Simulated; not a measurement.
Run this with the program through its Python package and show what comes out.

The script, `convert_eucdpd.py`:
```python
# -*- coding: utf-8 -*-
from pathlib import Path

import dft as az


def main():
    crystal = (
        az.Lattice.of((7.459, 0.0, 0.0), (0.0, 4.398, 0.0), (0.0, 0.0, 8.637))
        .atom("Eu", (0.033, 0.25, 0.68027))
        .atom("Eu", (0.467, 0.75, 0.18027))
        .atom("Eu", (0.533, 0.25, 0.81973))
        .atom("Eu", (0.967, 0.75, 0.31973))
        .atom("Cd", (0.14035, 0.25, 0.06277))
        .atom("Cd", (0.35965, 0.75, 0.56277))
        .atom("Cd", (0.64035, 0.25, 0.43723))
        .atom("Cd", (0.85965, 0.75, 0.93723))
        .atom("Pd", (0.2651, 0.25, 0.37271))
        .atom("Pd", (0.2349, 0.75, 0.87271))
        .atom("Pd", (0.7651, 0.25, 0.12729))
        .atom("Pd", (0.7349, 0.75, 0.62729))
        .moments(Eu=7)
    )

    base = (
        crystal.calculation()
        .functional("r2scan")
        .pseudopotentials("paw")
        .kpoints(4, 6, 3)
        .occupations("Fermi-Dirac", width=0.1)
        .spin("collinear")
        .relax(force_tolerance=0.005)
    )
    Path("written.yaml").write_text(base.to_yaml())
    back = az.Calculation.from_yaml("written.yaml")
    print(back.to_python())
    print("same input:", back.to_yaml() == base.to_yaml())


if __name__ == "__main__":
    main()
```

```console
$ python convert_eucdpd.py
(
    az.Lattice.of(((7.459, 0.0, 0.0), (0.0, 4.398, 0.0), (0.0, 0.0, 8.637)))
    .atom("Eu", (0.033, 0.25, 0.68027))
    .atom("Eu", (0.467, 0.75, 0.18027))
    .atom("Eu", (0.533, 0.25, 0.81973))
    .atom("Eu", (0.967, 0.75, 0.31973))
    .atom("Cd", (0.14035, 0.25, 0.06277))
    .atom("Cd", (0.35965, 0.75, 0.56277))
    .atom("Cd", (0.64035, 0.25, 0.43723))
    .atom("Cd", (0.85965, 0.75, 0.93723))
    .atom("Pd", (0.2651, 0.25, 0.37271))
    .atom("Pd", (0.2349, 0.75, 0.87271))
    .atom("Pd", (0.7651, 0.25, 0.12729))
    .atom("Pd", (0.7349, 0.75, 0.62729))
    .moments({"Eu": 7.0})
    .calculation()
    .kpoints(4, 6, 3)
    .functional("r2scan")
    .pseudopotentials(kind="paw")
    .spin("collinear")
    .occupations(method="fermi_dirac", width=0.1)
    .relax(force_tolerance=0.005)
)

same input: True
```

It writes `written.yaml`:
```yaml
crystal:
  lattice:
    - [7.459, 0.0, 0.0]
    - [0.0, 4.398, 0.0]
    - [0.0, 0.0, 8.637]
  atoms:
    - { symbol: Eu, position: [0.033, 0.25, 0.68027] }
    - { symbol: Eu, position: [0.467, 0.75, 0.18027] }
    - { symbol: Eu, position: [0.533, 0.25, 0.81973] }
    - { symbol: Eu, position: [0.967, 0.75, 0.31973] }
    - { symbol: Cd, position: [0.14035, 0.25, 0.06277] }
    - { symbol: Cd, position: [0.35965, 0.75, 0.56277] }
    - { symbol: Cd, position: [0.64035, 0.25, 0.43723] }
    - { symbol: Cd, position: [0.85965, 0.75, 0.93723] }
    - { symbol: Pd, position: [0.2651, 0.25, 0.37271] }
    - { symbol: Pd, position: [0.2349, 0.75, 0.87271] }
    - { symbol: Pd, position: [0.7651, 0.25, 0.12729] }
    - { symbol: Pd, position: [0.7349, 0.75, 0.62729] }
kpoints:
  mp_grid:
    grid: [4, 6, 3]
hamiltonian:
  xc: r2scan
  pseudopotentials:
    kind: paw
magnetization:
  spin_polarized: true
  per_species:
    Eu: 7.0
scf:
  occupations:
    method: fermi_dirac
    width: 0.1
relax:
  f_tol: 0.005
```

The input is only written out: it wasn't run, and its settings aren't tested.

(A comment or docstring line of the script was reworded after the run, the code is as it ran.)

Timing: the run behind this (12 atoms in its input) needed 0.3 s of wall time on one thread of Arm Neoverse V2. The host was shared with other jobs. The program was a development build.
